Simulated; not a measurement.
**SbPb under changes of volume**

One of the cells (30.342 Å³/atom); the others are scaled copies at fixed shape and fractional positions:

```
CELL_PARAMETERS angstrom
2.07582 -2.68033 0.00000
2.07582 2.68033 0.00000
0.00000 0.00000 5.45348
ATOMIC_POSITIONS crystal
Pb 0.00000 0.00000 0.00000
Sb 0.50000 0.50000 0.50000
```

The cell comes from a database or a generator and needn't be the stable form of this composition.

| Property | Result |
| --- | --- |
| Program | unnamed code |
| Functional | PBE |
| Potentials or basis | built-in PAW |
| Cutoff | 420 eV (not typed: the program's choice for these potentials) |
| k mesh | 8 × 8 × 5 |
| Occupations | fermi-dirac, width 0.05 eV |
| Spin | no spin polarisation |

```tsv
volume (Å³/atom)	energy over the lowest point (meV/atom)	pressure (GPa)
28.522	9.89	2.5
29.129	2.82	1.3
29.736	0.00	0.3
30.342	0.93	-0.7
30.949	5.21	-1.5
31.556	?	?
32.163	22.34	-2.9
```

**Question.** What does the run at 31.556 Å³/atom give?

**Answer.** Energy over the lowest point 12.45 meV/atom; pressure -2.3 GPa.

Worked out: A Birch-Murnaghan fit of order 3 (a polynomial in V^(-2/3)) to the other rows has its minimum at 29.88 Å³/atom with B0 = V·E''(V) = 48 GPa and B' = 4.9 at fixed shape and positions, which overstates the stiffness. It gives 12.46 meV/atom at 31.556 Å³/atom, against the run's 12.45, and -dE/dV = -2.3 GPa, against -2.3.

Energies are extrapolated to zero smearing.

Timing: 7 timed runs behind this (PBE single point; inputs of 2 atoms) needed 1.8 to 2.6 s of wall time each (median 2 s), on 2 threads of Intel Xeon at 2.7 GHz. Launch command: `dft run input.yaml --threads 2 --pin off --max-ram 5120MiB --backend cpu --events-out ev --progress --plain --runs-dir out`. The hosts were shared with other jobs. The program was a development build.
